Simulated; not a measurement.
TlBr: convergence with n extra bands

Input of the first run (n extra bands 1); the others differ in this setting and in those tied to it:

File input.yaml:

```yaml
crystal:
  lattice:
    - [3.98, 0.0, 0.0]
    - [0.0, 3.98, 0.0]
    - [0.0, 0.0, 3.98]
  atoms:
    - { symbol: Tl, position: [0.0, 0.0, 0.0] }
    - { symbol: Br, position: [0.5, 0.5, 0.5] }
hamiltonian:
  xc: pbe
  pseudopotentials: { kind: paw_fr }
magnetization:
  noncollinear: true
  spin_orbit: true
kpoints:
  mp_grid: { grid: [6, 6, 6] }
scf:
  occupations: { method: fermi_dirac, width: 0.1 }
  n_extra_bands: 1
output:
  forces: true
  stress: true
  eigenvalues: true
```

Potentials or basis: built-in PAW.

Run with:

```bash
$ dft run input.yaml --threads 2 --pin off --max-ram 5632MiB --backend cpu --events-out ev --progress --plain --runs-dir out
```

Hardware: 2 threads of Intel(R) Xeon(R) Processor @ 2.50GHz (Skylake/Cascade Lake), on a shared host.

```tsv
n extra bands	energy less the tightest run, at zero smearing (meV/atom)	SCF cycles	CPU time (s)	peak memory (GiB)
1	0.00	7	15	0.45
2	0.00	7	11	0.45
4	0.00	7	8.8	0.44
8	0.00	7	9.2	0.44
16	0.00	7	9.7	0.46
32	0.00	7	13	0.48
```

Against the tightest run, the energy stays within 1 meV/atom from 1 on. The tightest run that finished is the yardstick and may itself not be fully converged.
